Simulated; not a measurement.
A crystal relaxed with r2SCAN in a plane-wave code has space group R-3m:H (No. 166) and a = 3.885 Å, c = 19.823 Å.

| atom | site | x | y | z |
| --- | --- | --- | --- | --- |
| Na | 3b | 0.6667 | 0.3333 | 0.8333 |
| Lu | 3a | 0.0000 | 0.0000 | 0.0000 |
| Xx | 6c | 0.3333 | 0.6667 | 0.9252 |

r2SCAN gives an indirect gap of 2.68 eV, from Γ to F; the least direct gap is 3.67 eV at F. The PBE gap is indirect, 2.27 eV (Γ to F), below the direct gap of 3.23 eV at F. Meshes: r2SCAN 8×8×8, PBE 8×8×8.

Q: Which element is Xx?
A. O
B. Te
C. S
D. Se

A: C. Xx is S: a 4-atom cell of NaLuS2 from a published structure. Around Na lie 6 S at 2.89 Å; around Lu lie 6 S at 2.69 Å; around S lie 3 Lu at 2.69 Å and 3 Na at 2.89 Å.

No spin polarisation; the structure comes from an open crystallographic database, the properties from the calculation.

Spin-orbit coupling is left out.

Time and hardware: 5 timed runs behind this (inputs of 4 atoms) needed 6.1 to 45 s of wall time each (median 9.8 s), on 2 threads of AMD EPYC 7R43 (Zen 3). The hosts were shared with other jobs. The program was a development build.
